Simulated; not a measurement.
# K₂MgH₄ (I4/mmm) by several functionals

All numbers come from a plane-wave code. (Simulation; spin polarisation is off.)

A 7-atom cell of K₂MgH₄ started from a crystallographic database with hydrogen sites as listed, relaxed with r2SCAN. Space group I4/mmm (No. 139), tetragonal; a = 4.011 Å, c = 13.533 Å in the conventional setting, 15.55 Å³ an atom. Around K lie 9 H at 2.80–2.84 Å; around Mg lie 6 H at 2.00–2.01 Å; around H lie 1 Mg at 2.00 Å and 5 K at 2.82–2.84 Å; around H lie 2 Mg at 2.01 Å and 4 K at 2.80 Å.

```yaml
crystal:
  lattice:
    - [-2.00558, 2.00558, 6.76628]
    - [2.00558, -2.00558, 6.76628]
    - [2.00558, 2.00558, -6.76628]
  atoms:
    - { symbol: K, position: [0.35591, 0.35591, 0.00000] }
    - { symbol: K, position: [0.64409, 0.64409, 0.00000] }
    - { symbol: Mg, position: [0.00000, 0.00000, 0.00000] }
    - { symbol: H, position: [0.14779, 0.14779, 0.00000] }
    - { symbol: H, position: [0.85221, 0.85221, 0.00000] }
    - { symbol: H, position: [0.50000, 0.00000, 0.50000] }
    - { symbol: H, position: [0.00000, 0.50000, 0.50000] }
```

Gaps on the r2SCAN cell, each the least over its mesh and the special points:

| level | k mesh | gap (eV) | kind | edges | least direct gap (eV) |
| --- | --- | --- | --- | --- | --- |
| PBE | 10×10×10 | 3.50 | indirect | Γ → Γ–X (0.60) | 3.89 |
| r2SCAN | 10×10×10 | 4.03 | indirect | Γ → Γ–X (0.57) | 4.39 |
| HSE06 | 6×6×6 | 4.51 | indirect | Γ → Γ–X (0.57) | 4.92 |
| PBE0 | 6×6×6 | 5.23 | indirect | Γ → Γ–X (0.57) | 5.65 |

PBE: smearing of 0.02 eV; the others have fixed occupations.
Wave cutoffs: 420 eV, 500 eV (r2SCAN).
Points off the special ones are mesh points or PBE's searched band edges, reused at the other levels.

With HSE06 the valence top lies at Γ and the conduction bottom at Γ–X (0.57 of the way from Γ), 4.51 eV higher; the smallest vertical gap, at S₀–Γ (0.10 of the way from S₀), is 4.92 eV.

r2SCAN covers 52 % of the step from PBE to HSE06. All these functionals give a gap of the same kind, indirect.

r2SCAN (ground state on 8×8×8): The clamped-ion dielectric constant comes out as 2.99 along x and y, 2.90 along z. Born charges, averaged over directions: K +0.98, Mg +1.77, H -0.94 to -0.92 e.

Time and hardware: 7 timed runs behind this (inputs of 7 atoms) needed 8 s to 5.6 min of wall time each (median 19 s), on 2 threads of AMD EPYC 7R13 (Zen 3), plus one NVIDIA H100 GPU for 2 of the runs. For example: PBE band structure, 8 s on 2 threads; r2SCAN single point, 14 s on 2 threads; PBE relaxation, 18 s on 2 threads; r2SCAN relaxation, 19 s on 2 threads; HSE06 single point, 1.8 min on one NVIDIA H100 GPU, with 2 threads; PBE0 single point, 3.5 min on one NVIDIA H100 GPU, with 2 threads. This isn't a like-for-like benchmark. The hosts were shared, so the times are rough. The program was a development build.
